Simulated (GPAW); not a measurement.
The system is Ni3Pt.

```xyz
4
Lattice="3.6246 0.0000 0.0000 0.0000 3.6246 0.0000 0.0000 0.0000 3.6246" Properties=species:S:1:pos:R:3 pbc="T T T"
Pt    0.0000    0.0000    0.0000
Ni    1.8123    1.8123    0.0000
Ni    0.0000    1.8123    1.8123
Ni    1.8123    0.0000    1.8123
```

The cell comes from a database or a generator and needn't be the stable form of this composition.

Alike in all runs: program GPAW 26.7.0; functional PBEsol; potentials or basis PAW data sets generated in the run's folder for this functional; cutoff 600 eV; basis pw; k mesh 7 × 7 × 7; occupations fermi-dirac, width 0.05 eV.

The same cell was started in several ways:

```tsv
start	free energy over the lowest (meV/atom)	net moment (μB)	site or absolute moments (μB)	gap
collinear spin, ferromagnetic start of up to 2.5 μB	0.0	2.07	Pt +0.29; Ni +0.63	none (metal or under the smearing width)
collinear spin, ferromagnetic start of up to 1 μB	0.0	2.07	Pt +0.29; Ni +0.63	none (metal or under the smearing width)
no spin polarisation	22.1	-	-	none (metal or under the smearing width)
collinear spin, antiferromagnetic start of up to 2.5 μB	0.0	2.07	Pt +0.29; Ni +0.63	none (metal or under the smearing width)
collinear spin, antiferromagnetic start of up to 1 μB	0.0	2.07	Pt +0.29; Ni +0.63	none (metal or under the smearing width)
```

Allowing spin polarisation gains 22 meV/atom. A still lower state may exist.

Run times: 5 timed runs behind this (PBEsol single point; inputs of 4 atoms) took 31 s to 2.6 min of wall time each (median 61 s), on one thread of Intel Xeon 6975P-C (Granite Rapids). The hosts were shared, so the times are rough.
